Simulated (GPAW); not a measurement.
TiRh:

```
CELL_PARAMETERS angstrom
3.11520 0.00000 0.00000
0.00000 3.11520 0.00000
0.00000 0.00000 3.11520
ATOMIC_POSITIONS crystal
Rh 0.00000 0.00000 0.00000
Ti 0.50000 0.50000 0.50000
```

The cell comes from a database or a generator and needn't be the stable form of this composition.

```yaml
Program: GPAW 26.7.0
Task: relaxation of cell and atoms
Functional: PBEsol
Dispersion: D3(BJ)+ATM
Potentials_or_basis: PAW data sets generated in the run's folder for this functional
Cutoff: 600 eV
Basis: pw
k_mesh: 9 × 9 × 9
Occupations: fermi-dirac, width 0.05 eV
Spin: no spin polarisation
```

At the start: pressure -12.1 GPa; volume 15.12 Å³/atom.

**Question.** Where does the relaxation end?

**Answer.** Over 4 steps the energy falls by 33.4 meV/atom and the volume is 14.20 Å³/atom (-6.0 %); space group Pm-3m (No. 221, to 0.05 Å).

The path:
| step | energy change (eV) | largest force (eV/Å) | pressure (GPa) | volume (Å³) |
| --- | --- | --- | --- | --- |
| 1 | 0.0000 | 0.0000 | -12.07 | 30.23 |
| 2 | -0.0430 | 0.0000 | -7.76 | 29.50 |
| 3 | -0.0662 | 0.0000 | 0.69 | 28.32 |
| 4 | -0.0667 | 0.0000 | -0.03 | 28.41 |

Final structure:
```cif
data_structure
_symmetry_space_group_name_H-M 'P 1'
_symmetry_Int_Tables_number 1
_cell_length_a 3.0512
_cell_length_b 3.0512
_cell_length_c 3.0512
_cell_angle_alpha 90.000
_cell_angle_beta 90.000
_cell_angle_gamma 90.000
_cell_volume 28.41
loop_
_atom_site_label
_atom_site_type_symbol
_atom_site_fract_x
_atom_site_fract_y
_atom_site_fract_z
_atom_site_occupancy
Rh1 Rh 0.00000 0.00000 0.00000 1
Ti1 Ti 0.50000 0.50000 0.50000 1
```

Caveat: the real-space grid changes only in steps as the cell moves; pairwise dispersion overbinds metals, which lowers pressure and volume.

Cost: the GPAW run behind this (2 atoms in its input) took 59 s of wall time on one thread of Intel Xeon Platinum 8375C (Ice Lake). The host was shared with other jobs, which can slow a run.
